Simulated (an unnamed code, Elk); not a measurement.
## ZrB: Fourier components of the all-electron density

```yaml
crystal:
  lattice:
    - [0.00000, 2.32500, 2.32500]
    - [2.32500, 0.00000, 2.32500]
    - [2.32500, 2.32500, 0.00000]
  atoms:
    - { symbol: Zr, position: [0.00000, 0.00000, 0.00000] }
    - { symbol: B, position: [0.50000, 0.50000, 0.50000] }
```

Atom numbers follow the list: Zr1, B2.

The cell comes from COD entry 9008776, which wasn't checked; take it as a given geometry.

Spin polarisation is left out, and whether a magnetic state lies lower isn't shown here.

Computed with DFT, PBE, all-electron APW+lo, Dirac cores, scalar-relativistic bands in Elk 11.2.3 with local patches.

Sampling and basis: a Γ-centred 11×11×11 k mesh, Fermi–Dirac smearing of 0.0544 eV, R·Kmax = 8 on the mean sphere radius, lmax = 10, no spin polarisation; the unnamed code's LAPW agrees with Elk's plain run of this crystal in finding no gap (where the two part, Elk's levels and gaps are left out).

|F| is in electrons for the cell listed above (2 atoms), for atoms at rest (no thermal factor, no anomalous dispersion); h k l refer to that cell's reciprocal vectors, one member of each set of equal d and |F|.

**Question.** List the first reflections with d and |F|.

**Answer.** 
```json
{"h k l": "1 0 0", "count": "8", "d (Å)": "2.6847", "sin θ/λ (1/Å)": "0.186", "F modulus (e)": "28.86"}
{"h k l": "0 1 1", "count": "6", "d (Å)": "2.3250", "sin θ/λ (1/Å)": "0.215", "F modulus (e)": "33.32"}
{"h k l": "1 -1 0", "count": "12", "d (Å)": "1.6440", "sin θ/λ (1/Å)": "0.304", "F modulus (e)": "28.92"}
{"h k l": "1 -1 1", "count": "24", "d (Å)": "1.4020", "sin θ/λ (1/Å)": "0.357", "F modulus (e)": "23.32"}
{"h k l": "0 0 2", "count": "8", "d (Å)": "1.3423", "sin θ/λ (1/Å)": "0.372", "F modulus (e)": "26.19"}
{"h k l": "2 2 0", "count": "6", "d (Å)": "1.1625", "sin θ/λ (1/Å)": "0.430", "F modulus (e)": "24.43"}
{"h k l": "2 -1 0", "count": "24", "d (Å)": "1.0668", "sin θ/λ (1/Å)": "0.469", "F modulus (e)": "20.10"}
{"h k l": "1 2 -1", "count": "24", "d (Å)": "1.0398", "sin θ/λ (1/Å)": "0.481", "F modulus (e)": "22.92"}
{"h k l": "3 1 0", "count": "24", "d (Å)": "0.9492", "sin θ/λ (1/Å)": "0.527", "F modulus (e)": "21.73"}
{"h k l": "1 -2 -2", "count": "24", "d (Å)": "0.8949", "sin θ/λ (1/Å)": "0.559", "F modulus (e)": "18.11"}
{"h k l": "3 3 3", "count": "8", "d (Å)": "0.8949", "sin θ/λ (1/Å)": "0.559", "F modulus (e)": "18.07"}
{"h k l": "2 0 -2", "count": "12", "d (Å)": "0.8220", "sin θ/λ (1/Å)": "0.608", "F modulus (e)": "19.88"}
{"h k l": "1 -2 2", "count": "48", "d (Å)": "0.7860", "sin θ/λ (1/Å)": "0.636", "F modulus (e)": "16.60"}
{"h k l": "1 1 4", "count": "24", "d (Å)": "0.7750", "sin θ/λ (1/Å)": "0.645", "F modulus (e)": "19.10"}
{"h k l": "0 3 3", "count": "6", "d (Å)": "0.7750", "sin θ/λ (1/Å)": "0.645", "F modulus (e)": "19.13"}
{"h k l": "3 2 -1", "count": "24", "d (Å)": "0.7352", "sin θ/λ (1/Å)": "0.680", "F modulus (e)": "18.41"}
{"h k l": "4 3 4", "count": "24", "d (Å)": "0.7091", "sin θ/λ (1/Å)": "0.705", "F modulus (e)": "15.39"}
{"h k l": "2 -2 -2", "count": "24", "d (Å)": "0.7010", "sin θ/λ (1/Å)": "0.713", "F modulus (e)": "17.75"}
{"h k l": "0 0 4", "count": "8", "d (Å)": "0.6712", "sin θ/λ (1/Å)": "0.745", "F modulus (e)": "17.13"}
{"h k l": "0 3 4", "count": "24", "d (Å)": "0.6511", "sin θ/λ (1/Å)": "0.768", "F modulus (e)": "14.37"}
```

**Question.** What is F(000)?

**Answer.** The number of electrons in the cell, 45.

Wall time with 2 atoms in the input: unnamed code, 20 s, on one thread (processor not recorded). The unnamed code was a development build.
